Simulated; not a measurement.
# Fe3Ge (Fm-3m): notebook

Aim: see how the results for Fe3Ge move with the level of theory and the settings. Levels: PBEsol, PBEsol+D3(BJ), PBEsol+D3(BJ)-ATM, PBEsol+D4. Tasks: relaxation of cell and atoms.

All numbers are computed with an electronic-structure code; they aren't measurements. Logs are shortened: lines on timing, memory, paths and dates and some standing lists are left out, and cuts for length are marked.

**1. The crystal as given**

It takes space group Fm-3m (No. 225, cubic). The conventional cell has a = 5.751 Å, b = 5.751 Å, c = 5.751 Å, α = 90.00°, β = 90.00°, γ = 90.00°. Ge (site symmetry m-3m) is surrounded by 8 Fe at 2.49 Å. Fe (site symmetry -43m) is surrounded by 4 Ge at 2.49 Å and 4 Fe at 2.49 Å. Around Fe (site symmetry m-3m) lie 8 Fe at 2.49 Å.

The cell comes from a database or a generator and needn't be the stable form of this composition.

**2. Relaxation of cell and atoms, PBEsol, collinear spin, ferromagnetic start**

The input, input.yaml:

```yaml
crystal:
  lattice:
    - [0.0, 2.8755854299, 2.8755854299]
    - [2.8755854299, 0.0, 2.8755854299]
    - [2.8755854299, 2.8755854299, 0.0]
  atoms:
    - { symbol: Ge, position: [0.0, 0.0, 0.0] }
    - { symbol: Fe, position: [0.75, 0.75, 0.75], spin: 3.0 }
    - { symbol: Fe, position: [0.25, 0.25, 0.25], spin: 3.0 }
    - { symbol: Fe, position: [0.5, 0.5, 0.5], spin: 3.0 }
hamiltonian:
  xc: pbesol
  pseudopotentials: { kind: paw }
magnetization:
  spin_polarized: true
kpoints:
  mp_grid: { grid: [8, 8, 8] }
scf:
  occupations: { method: fermi_dirac, width: 0.05 }
output:
  forces: true
  stress: true
  eigenvalues: true
relax:
  f_tol: 0.01
  max_steps: 40
  cell: { stress_tol: 0.05 }
```

Potentials or basis: built-in PAW.

Started as:

```console
> dft run input.yaml --threads 2 --pin off --max-ram 5632MiB --backend cpu --events-out ev --progress --plain --runs-dir out
```

Log:

```text
Warning: RAYON_NUM_THREADS=2 ignored (pool sized by the plan → 2); use --threads N
Engine: dft, x86_64-unknown-linux-gnu
Pseudopotentials: kind: paw
Pseudopotential: Ge, paw, valence charge 14, recommended cutoff 420 eV (normal), Ge.paw
Pseudopotential: Fe, paw, valence charge 16, recommended cutoff 420 eV (normal), Fe.paw
Functional definition: PBEsol
  exchange = pbesol_x
  correlation = pbesol_c
Crystal: 4 atoms, lattice volume = 47.556 Å³
Basis set: ecut = 420 eV, 941 PW (Γ), exchange–correlation on 60×60×60 points (8 copies of the dense FFT grid, shifted against one another)
Bands: 43, of which v1, the nominal top of the filled ones, is band 31 counted from 1 (30 counted from 0)
Symmetry: 48 space group operations
Space group: Fm-3m (ITA 225), of the structure as read, at distance tolerance 3.6e-5 Å
Magnetic group: BNS 225.116 (UNI 1618), of the structure as read, at distance tolerance 3.6e-5 Å
k-points: 29 of 512
Non-local potential: Ge, projectors of the file, l = 0: 2, l = 1: 2, l = 2: 3, l = 3: 1
Non-local potential: Fe, projectors of the file, l = 0: 3, l = 1: 2, l = 2: 3, l = 3: 1
PAW form: soft (Blöchl's): semilocal exchange-correlation on the pseudo side does not see the compensation charge
PAW frozen core: Ge, regenerated for the run's functional, and the local potential with it (the file was generated under x = pbe(κ = 0.804, μ = 0.2195149727645171), c = pbe(β = 0.06672455060314922))
PAW frozen core: Fe, regenerated for the run's functional, and the local potential with it (the file was generated under x = pbe(κ = 0.804, μ = 0.2195149727645171), c = pbe(β = 0.06672455060314922))
PAW one-centre angular grid: Ge, 590 points (default); XC on 64 Gauss nodes
PAW one-centre angular grid: Fe, 590 points (default); XC on 64 Gauss nodes
Initial density: superposition of atomic densities (chi_scale 0.1, normalization cell)
Starting moments: Σ|m| = 9 μB on 3 of 4 sites
Initial wavefunctions: pseudopotential atomic-orbital guess
Functional: x = pbesol(κ = 0.804, μ = 0.12345679012345678), c = pbesol(β = 0.046)
SCF iter   1: F=—  HF=-17598.560539 eV  |F-HF|=—  |Δ(HF+E_count)|=         —  Δρ=5.90e-2 (↑5.90e-2 ↓4.52e-2)  dr2=2.57e0  dr2_m=2.81e-1  M=7.453 μB ∫|m|=7.767 μB  β_m=0.30  ethr=3.10e-3  ⟨swp⟩=5.3  Hψ=8129  notcnv=0  defer=11
Mixer restart at iter 1: flushing history
preconditioner: auto → Kerker (q_TF=auto, 2.852 Å⁻¹)  [metal: Δε(μ)=0.016 eV  Ē_g=14.037 eV  σ=0.050 eV  W_gap=0.08  n_scr=14 (ndim 8)  ℏωp=33.2 eV  f_vac=0.000  D(μ)=4.33/eV (n_scr^D=58)]
spin=Collinear: Kerker preconditioning applied to the charge; magnetization (m = ρ↑ − ρ↓) channel mixes plain (no charge-response kernel on spin).
SCF iter   2: F=—  HF=-17598.142121 eV  |F-HF|=—  |Δ(HF+E_count)|=   4.18e-1  Δρ=2.58e-2 (↑2.58e-2 ↓2.57e-2)  dr2=4.30e-1  dr2_m=1.60e-1  M=7.314 μB ∫|m|=7.681 μB  β_m=0.40  ethr=3.10e-3  ⟨swp⟩=2.4  Hψ=3876  notcnv=0  defer=192
SCF iter   3: F=—  HF=-17599.420746 eV  |F-HF|=—  |Δ(HF+E_count)|=    1.28e0  Δρ=2.12e-2 (↑1.37e-2 ↓2.12e-2)  dr2=2.22e-1  dr2_m=1.00e-1  M=7.067 μB ∫|m|=7.474 μB  β_m=0.70  ethr=6.94e-4  ⟨swp⟩=2.0  Hψ=2987  notcnv=0  defer=193
SCF iter   4: F=—  HF=-17600.549976 eV  |F-HF|=—  |Δ(HF+E_count)|=         —  Δρ=3.98e-2 (↑2.66e-2 ↓3.98e-2)  dr2=1.83e-1  dr2_m=4.69e-1  M=6.179 μB ∫|m|=6.607 μB  β_m=0.70  ethr=3.58e-4  ⟨swp⟩=2.9  Hψ=4043  notcnv=0  defer=193
Mixer restart at iter 4: flushing history
SCF iter   5: F=—  HF=-17600.597588 eV  |F-HF|=—  |Δ(HF+E_count)|=   4.76e-2  Δρ=2.47e-2 (↑2.47e-2 ↓2.10e-2)  dr2=3.24e-2  dr2_m=2.18e-1  M=5.940 μB ∫|m|=6.358 μB  β_m=0.85  ethr=2.95e-4  ⟨swp⟩=2.8  Hψ=4091  notcnv=0  defer=178
SCF iter   6: F=—  HF=-17600.678393 eV  |F-HF|=—  |Δ(HF+E_count)|=   8.08e-2  Δρ=1.96e-2 (↑1.96e-2 ↓1.20e-2)  dr2=3.09e-1  dr2_m=7.69e-3  M=5.851 μB ∫|m|=6.265 μB  β_m=0.64  ethr=5.23e-5  ⟨swp⟩=2.9  Hψ=5159  notcnv=0  defer=178
SCF iter   7: F=—  HF=-17600.567634 eV  |F-HF|=—  |Δ(HF+E_count)|=   1.11e-1  Δρ=4.41e-3 (↑4.41e-3 ↓2.31e-3)  dr2=2.08e-3  dr2_m=4.35e-3  M=5.651 μB ∫|m|=6.055 μB  β_m=0.82  ethr=5.23e-5  ⟨swp⟩=3.0  Hψ=5365  notcnv=0  defer=158
SCF iter   8: F=—  HF=-17600.570221 eV  |F-HF|=—  |Δ(HF+E_count)|=   2.59e-3  Δρ=2.49e-3 (↑2.49e-3 ↓1.17e-3)  dr2=5.30e-3  dr2_m=2.51e-4  M=5.609 μB ∫|m|=6.006 μB  β_m=0.77  ethr=3.35e-6  ⟨swp⟩=2.0  Hψ=5000  notcnv=0  defer=157
SCF iter   9: F=—  HF=-17600.569412 eV  |F-HF|=—  |Δ(HF+E_count)|=   8.09e-4  Δρ=1.47e-3 (↑9.33e-4 ↓1.47e-3)  dr2=2.30e-3  dr2_m=6.17e-5  M=5.625 μB ∫|m|=6.020 μB  β_m=0.71  ethr=3.35e-6  ⟨swp⟩=2.0  Hψ=4688  notcnv=0  defer=157
SCF iter  10: F=—  HF=-17600.569386 eV  |F-HF|=—  |Δ(HF+E_count)|=   2.60e-5  Δρ=1.74e-4 (↑1.02e-4 ↓1.74e-4)  dr2=2.09e-5  dr2_m=1.35e-6  M=5.653 μB ∫|m|=6.050 μB  β_m=0.70  ethr=3.35e-6  ⟨swp⟩=2.2  Hψ=3465  notcnv=0  defer=157
SCF iter  11: F=—  HF=-17600.569385 eV  |F-HF|=—  |Δ(HF+E_count)|=   1.02e-6  Δρ=8.83e-5 (↑5.03e-5 ↓8.83e-5)  dr2=5.13e-6  dr2_m=3.16e-7  M=5.654 μB ∫|m|=6.051 μB  β_m=0.76  ethr=3.37e-8  ⟨swp⟩=2.1  Hψ=3613  notcnv=0  defer=157
[... 81 lines left out ...]
SCF iter   3: F=—  HF=-17600.685739 eV  |F-HF|=—  |Δ(HF+E_count)|=   9.41e-8  Δρ=1.65e-5 (↑1.31e-5 ↓1.65e-5)  dr2=8.28e-8  dr2_m=1.15e-8  M=5.042 μB ∫|m|=5.377 μB  β_m=0.60  ethr=8.86e-10  ⟨swp⟩=2.0  Hψ=3593  notcnv=0
SCF iter   4: F=—  HF=-17600.685739 eV  |F-HF|=—  |Δ(HF+E_count)|=   6.45e-8  Δρ=4.49e-6 (↑4.49e-6 ↓3.06e-6)  dr2=1.16e-8  dr2_m=1.37e-9  M=5.042 μB ∫|m|=5.377 μB  β_m=0.55  ethr=1.33e-10  ⟨swp⟩=1.9  Hψ=2791  notcnv=0
SCF iter   5: F=—  HF=-17600.685739 eV  |F-HF|=—  |Δ(HF+E_count)|=   5.76e-9  Δρ=1.39e-6 (↑1.39e-6 ↓1.07e-6)  dr2=2.27e-9  dr2_m=8.61e-11  M=5.042 μB ∫|m|=5.377 μB  β_m=0.78  ethr=1.87e-11  ⟨swp⟩=2.0  Hψ=3589  notcnv=0
SCF iter   6: F=—  HF=-17600.685739 eV  |F-HF|=—  |Δ(HF+E_count)|=   4.13e-9  Δρ=7.64e-7 (↑7.64e-7 ↓5.84e-7)  dr2=7.08e-10  dr2_m=2.15e-11  M=5.042 μB ∫|m|=5.377 μB  β_m=0.76  ethr=3.67e-12  ⟨swp⟩=2.0  Hψ=3595  notcnv=0
SCF iter   7: F=—  HF=-17600.685739 eV  |F-HF|=—  |Δ(HF+E_count)|=  3.09e-10  Δρ=3.44e-7 (↑3.44e-7 ↓3.43e-7)  dr2=9.01e-11  dr2_m=2.66e-11  M=5.042 μB ∫|m|=5.377 μB  β_m=0.85  ethr=1.14e-12  ⟨swp⟩=2.3  Hψ=3861  notcnv=0
SCF iter   8: F=—  HF=-17600.685739 eV  |F-HF|=—  |Δ(HF+E_count)|=  4.37e-11  Δρ=1.83e-7 (↑1.83e-7 ↓1.63e-7)  dr2=1.49e-11  dr2_m=7.18e-12  M=5.042 μB ∫|m|=5.377 μB  β_m=0.92  ethr=1.00e-12  ⟨swp⟩=2.2  Hψ=3031  notcnv=0
SCF iter   9: F=—  HF=-17600.685739 eV  |F-HF|=—  |Δ(HF+E_count)|=  7.28e-12  Δρ=7.11e-8 (↑7.11e-8 ↓6.24e-8)  dr2=1.19e-12  dr2_m=1.43e-12  M=5.042 μB ∫|m|=5.377 μB  β_m=0.96  ethr=1.00e-12  ⟨swp⟩=1.0  Hψ=2494  notcnv=0
SCF iter  10: F=-17600.685739 eV  HF=-17600.685739 eV  |F-HF|=3.64e-12  |Δ(HF+E_count)|=    0.00e0  Δρ=6.00e-8 (↑4.51e-8 ↓6.00e-8)  dr2=3.91e-12  dr2_m=1.05e-13  M=5.042 μB ∫|m|=5.377 μB  ethr=1.00e-12  ⟨swp⟩=2.1  Hψ=6101  notcnv=0
SCF 6 converged in 10 iterations: F = -17600.685739 eV  dr2 = 3.91e-12
relax step   6: F+E_penalty+E_count = -17600.68573872 eV  Δ(F+E_penalty+E_count) = +1.411e-3 eV  max|allowed force component| = 9.483e-17 eV/Å  Δτ_max = 0.0000 Å  P = -0.001 GPa  Ω = 44.616 Å³  stress off target by 6.64e-4 GPa  SCF on the basis re-selected at this cell (its energy is not comparable with the rows above)  (10 SCF iters)
basis re-selected at this cell: Δ(F+E_penalty+E_count) = +1.411e-3 eV, ΔP = -0.003 GPa vs the last step (what re-selecting the basis moved, of the pressure what is left beyond the Pulay correction that the steps carried, after the strain that the cell walked since its last selection, with what the two solves' SCF thresholds leave and, on support functions, any second-order correction that the steps lacked; it is no measure of the basis error at this ecutwfc). The dense FFT grid was sized anew with the basis: this SCF ran on 27×27×27 points, the steps before it on 30×30×30, so part of this shift can come from that change (see relax.cell in the input reference). This SCF's stress stands 6.64e-4 GPa from its target on what of the cell is left free (relax.cell.stress_tol is 5.00e-2 GPa) and its largest allowed force component is 9.48e-17 eV/Å (relax.f_tol is 1.00e-2 eV/Å): within both
SCF converged after 10 iterations
Magnetization: 5.0419 μB (33.5209 up, 28.4791 down)
Absolute magnetization: 5.3775 μB (∫|ρ↑−ρ↓|, with the PAW one-centre terms)
Spin contamination: 0.0718 ħ² per cell (⟨S²⟩ above its minimum at these occupations)
Per-site moments (μB) at R_I (Å): [(-0.04013139594143904, 1.0056377374883811), (1.3107463185398494, 1.0056377374883811), (1.3107463185398498, 1.0056377374883811), (2.52685593685925, 1.0056377374883811)]
Free energy (F): -17600.685739 eV
Harris-Foulkes:  -17600.685739 eV  (|F-HF|=3.64e-12)
Internal energy: -17600.663861 eV  (E = F + TS)
E sigma→0 (E₀):  -17600.674800 eV
Entropy (-TS):   -0.021878 eV (-5.470 meV/atom)
Fermi energy:    19.434222 eV
--- Per-component energies (eV) ---
  E_band       = -597.054447
  E_kinetic    = 1178.148373
  E_local      = -7849.482538  (includes V_loc(G=0)·N_el)
  E_nonlocal   = 1081.526087
  E_hartree    = 3364.516057
  E_xc         = -430.712149
  E_vxc        = -524.969354  (∫ρ·V_xc dr)
  E_paw        = -5987.224932  (= ΣΔE_a)
  E_vpaw       = -1211.312200  (= ΣTr[D̂ρ^β])
  E_aug_tail   = 0.002966  (compensation charges beyond the density's cutoff)
  E_ewald      = -8958.893267
  E_core_change = 1.455541  (= ΣΔE_core)
  E_smearing   = -0.021878  (= −TS)
  E_closure    = -0.000000  (closes the sum)
  Σ components = -17600.685739   (vs F -17600.685739, Δ=0.00e0)
--- Forces (eV/Å), atoms counted from 1 ---
  atom   1  Ge    -0.00000000     0.00000000    -0.00000000
  atom   2  Fe    -0.00000000    -0.00000000    -0.00000000
  atom   3  Fe     0.00000000     0.00000000     0.00000000
  atom   4  Fe     0.00000000    -0.00000000    -0.00000000
  max |Σ_I F_I| component: 1.39e-17 eV/Å
--- Stress (GPa, compression-positive) ---
       -0.000664       0.000000      -0.000000
        0.000000      -0.000664       0.000000
       -0.000000       0.000000      -0.000664
  P = ⅓ Tr σ = -0.0007 GPa (-0.007 kbar)
--- Band table (eV; the first three rows and the last of 58) ---
  k-point 0 ↑: bands = ["-68.9296", "-67.6793", "-67.6628", "-35.1265", "-35.1265", "-35.1265", "-33.9273", "-33.9273", "-33.9273", "-33.8547", "-33.8547", "-33.8547", "-5.0876", "-5.0876", "-5.0876", "-5.0603", "-5.0603", "7.0619", "14.9156", "14.9156", "14.9716", "14.9716", "14.9716", "16.1393", "16.1393", "16.1393", "18.1649", "18.1649", "18.8296", "18.8296", "18.8296", "19.1401", "19.1401", "22.0168", "23.6453", "23.6453", "23.6453", "25.3836", "25.3836", "25.3836", "28.1100", "28.1100", "28.1100"]
  k-point 1 ↑: bands = ["-68.9293", "-67.6788", "-67.6635", "-35.1273", "-35.1273", "-35.1266", "-33.9243", "-33.9243", "-33.9224", "-33.8603", "-33.8570", "-33.8570", "-5.0881", "-5.0873", "-5.0873", "-5.0598", "-5.0598", "7.2720", "14.6358", "14.6358", "14.6858", "15.4040", "15.4040", "16.0862", "16.1239", "16.1239", "18.1381", "18.1381", "18.5501", "18.6656", "18.6656", "19.1384", "19.1384", "21.8593", "23.2923", "23.4635", "23.4635", "25.3476", "25.4736", "25.4736", "28.0776", "28.0776", "28.6411"]
  k-point 2 ↑: bands = ["-68.9286", "-67.6774", "-67.6655", "-35.1291", "-35.1291", "-35.1266", "-33.9161", "-33.9161", "-33.9109", "-33.8736", "-33.8637", "-33.8637", "-5.0892", "-5.0864", "-5.0864", "-5.0586", "-5.0586", "7.8660", "13.8859", "14.4884", "14.4884", "15.8611", "15.8611", "15.9235", "16.1941", "16.1941", "18.0473", "18.0473", "18.1411", "18.3613", "18.3613", "19.0270", "19.0270", "20.8752", "22.8959", "23.2047", "23.2047", "25.1511", "25.1511", "26.3657", "28.8411", "28.8411", "29.1585"]
  k-point 28 ↓: bands = ["-66.1454", "-66.1454", "-65.9787", "-32.5548", "-32.4762", "-32.4762", "-32.4549", "-32.3654", "-32.3651", "-32.1728", "-32.1728", "-32.1390", "-5.0980", "-5.0980", "-5.0909", "-5.0741", "-5.0684", "9.7995", "13.8686", "13.8686", "14.9724", "16.6173", "17.4987", "17.4987", "17.7734", "18.4538", "18.4538", "18.7014", "19.3990", "20.2251", "20.2414", "20.2414", "20.3475", "21.0048", "21.0048", "21.0516", "26.0475", "27.3071", "28.1430", "28.1430", "32.6467", "32.6467", "33.9170"]
--- Relaxed structure (5 steps of the walk, 5 accepted, 1 SCFs on fresh bases) ---
  F+E_penalty+E_count = -17600.68573872 eV   max|allowed force component| = 9.483e-17 eV/Å   (the final SCF, on the basis selected at the relaxed cell)
  cell:  # Å, volume = 44.6160 Å³
    - [-8.805439686513322e-34, 2.8150556045874566, 2.8150556045874566]
    - [2.8150556045874566, -4.983910877510368e-34, 2.8150556045874566]
    - [2.8150556045874566, 2.8150556045874566, -3.311991821382133e-34]
  atoms:
    - { symbol: Ge, position: [-5.086149517046212e-34, 4.654909269083702e-34, 2.028660519358524e-34] }
    - { symbol: Fe, position: [0.75, 0.75, 0.75] }
    - { symbol: Fe, position: [0.25, 0.25, 0.25] }
    - { symbol: Fe, position: [0.5, 0.5, 0.5] }
```

It took 27 s on 2 threads of Intel Xeon Platinum 8259CL at 2.50GHz (Skylake/Cascade Lake), shared host; peak memory 0.49 GiB.

Results:

```yaml
Free_energy: -17600.6857 eV
Relaxed_volume: 11.15 Å³/atom
Relaxed_cell: a = 3.981 Å, b = 3.981 Å, c = 3.981 Å, α = 60.00°, β = 60.00°, γ = 60.00°
Space_group_after_relaxing_to_0.05_Å: Fm-3m (No. 225)
Energy_gained_by_relaxing: 29.1 meV/atom
Ionic_steps: 6
Pressure_after_relaxing: 0.0 GPa
Band_gap_on_the_k_mesh: none (metal or under the smearing width)
Net_moment: 5.04 μB per cell
Absolute_moment: 5.38 μB per cell
Site_moments: Ge -0.04; Fe +1.31, +2.53 μB
```

The path:
```
step  energy change (eV)  largest force (eV/Å)  volume (Å³)
   1              0.0000                0.0000        47.56
   2             -0.1000                0.0000        45.68
   3             -0.1150                0.0000        44.19
   4             -0.1178                0.0000        44.60
   5             -0.1178                0.0000        44.62
   6             -0.1164                0.0000        44.62
```

Final structure:
```
CELL_PARAMETERS angstrom
0.00000 2.81506 2.81506
2.81506 0.00000 2.81506
2.81506 2.81506 0.00000
ATOMIC_POSITIONS crystal
Ge 0.00000 0.00000 0.00000
Fe 0.75000 0.75000 0.75000
Fe 0.25000 0.25000 0.25000
Fe 0.50000 0.50000 0.50000
```

Caveat: the plane-wave basis is chosen anew once the cell has moved, so the energies of steps on either side of that aren't comparable; the PAW data sets come from PBE, with cores solved anew for the run's functional, which leaves a small shift of forces and pressure.

**3. Relaxation of cell and atoms, PBEsol+D3(BJ), collinear spin, ferromagnetic start**

Changes to input.yaml since step 2:

```diff
@@ -13,2 +13,3 @@
   pseudopotentials: { kind: paw }
+  dispersion: d3bj
 magnetization:
@@ -23,2 +24,6 @@
   eigenvalues: true
+  write_density: true
+  write_potential: true
+  elf: true
+  volumetric_format: npy
 relax:
```

Potentials or basis: built-in PAW.

Started as:

```console
> dft run input.yaml --threads 2 --pin off --max-ram 5632MiB --backend cpu --events-out ev --progress --plain --runs-dir out
```

It took 26 s on 2 threads of Intel Xeon Platinum 8259CL at 2.50GHz (Skylake/Cascade Lake), shared host; peak memory 0.5 GiB.

Results (log left out):

| Item | Value |
| --- | --- |
| Free energy | -17602.2536 eV |
| Relaxed volume | 10.89 Å³/atom |
| Relaxed cell | a = 3.949 Å, b = 3.949 Å, c = 3.949 Å, α = 60.00°, β = 60.00°, γ = 60.00° |
| Space group after relaxing (to 0.05 Å) | Fm-3m (No. 225) |
| Energy gained by relaxing | 57.9 meV/atom |
| Ionic steps | 6 |
| Pressure after relaxing | 0.0 GPa |
| Band gap on the k mesh | none (metal or under the smearing width) |
| Net moment | 4.97 μB per cell |
| Absolute moment | 5.28 μB per cell |
| Site moments | Ge -0.04; Fe +1.28, +2.51 μB |

Step by step:
```
step  energy change (eV)  largest force (eV/Å)  volume (Å³)
   1              0.0000                0.0000        47.56
   2             -0.2048                0.0000        44.85
   3             -0.2294                0.0000        43.06
   4             -0.2335                0.0000        43.53
   5             -0.2335                0.0000        43.55
   6             -0.2315                0.0000        43.55
```

Final structure:
```
CELL_PARAMETERS angstrom
0.00000 2.79251 2.79251
2.79251 0.00000 2.79251
2.79251 2.79251 0.00000
ATOMIC_POSITIONS crystal
Ge 0.00000 0.00000 0.00000
Fe 0.75000 0.75000 0.75000
Fe 0.25000 0.25000 0.25000
Fe 0.50000 0.50000 0.50000
```

Levels at points of the mesh, in eV from the Fermi level:
Spin up:
```csv
k point,band 29,band 30,band 31,band 32,band 33,band 34,band 35,band 36,band 37,band 38
"(0.00, 0.00, 0.00)",-0.57,-0.57,-0.57,-0.24,-0.24,2.81,4.35,4.35,4.35,6.09
"(0.00, 0.00, -0.50)",-1.55,-1.30,-1.30,-0.73,-0.73,-0.39,3.77,3.77,3.83,5.04
"(0.00, -0.50, -0.50)",-1.44,-1.44,-1.01,-0.74,-0.33,-0.33,-0.29,0.24,3.95,5.36
```
Spin down:
| k point | band 26 | band 27 | band 28 | band 29 | band 30 | band 31 | band 32 | band 33 |
| --- | --- | --- | --- | --- | --- | --- | --- | --- |
| (0.00, 0.00, 0.00) | -1.76 | 0.61 | 0.61 | 0.61 | 1.33 | 1.33 | 1.35 | 1.35 |
| (0.00, 0.00, -0.50) | -1.61 | -0.71 | -0.57 | -0.57 | 0.95 | 0.95 | 1.21 | 1.21 |
| (0.00, -0.50, -0.50) | -1.69 | -0.56 | -0.56 | -0.13 | 0.42 | 0.83 | 1.03 | 1.28 |

Caveat: the plane-wave basis is chosen anew once the cell has moved, so the energies of steps on either side of that aren't comparable; pairwise dispersion overbinds metals, which lowers pressure and volume; the PAW data sets come from PBE, with cores solved anew for the run's functional, which leaves a small shift of forces and pressure.

[end of part 1 of 2]
